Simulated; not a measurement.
## Sb: the effect of functional

Sb:

```xyz
2
Lattice="3.1635 0.0000 0.0000 0.0000 4.4047 0.0000 -0.0394 0.0000 4.4638" Properties=species:S:1:pos:R:3 pbc="T T T"
Sb    0.0265    1.1012    1.0765
Sb    3.0975    3.3035    3.3873
```

This isn't the form of Sb at room conditions, which is rhombohedral.

The cell isn't the ideal one: volume scaled by 1.04.

Alike in all runs:

* Program: an electronic-structure code
* Task: single point
* Potentials or basis: all-electron LAPW, scalar-relativistic
* Basis error allowed: 0.001 eV/atom
* k mesh: 9 × 6 × 6
* Occupations: fermi-dirac, width 0.05 eV
* Spin: no spin polarisation

```tsv
functional	cutoff	pressure (GPa)	largest force (eV/Å)
LDA	198 eV (chosen from the basis error)	-5.0	0.06
PBEsol	198 eV (chosen from the basis error)	?	?
r2SCAN	197 eV (chosen from the basis error)	-2.7	0.07
```

**Question.** What does the run with functional PBEsol give?

**Answer.** Pressure -4.0 GPa; largest force 0.04 eV/Å.

Runs at the PBE level aren't shown here.

Wall-clock times with 2 atoms in the input: LDA single point, 34 s; PBEsol single point, 35 s; r2SCAN single point, 36 s. They ran on one thread of Intel Xeon at 2.7 GHz. Each time covers all that its run computed. The hosts were shared with other jobs. The program was a development build.
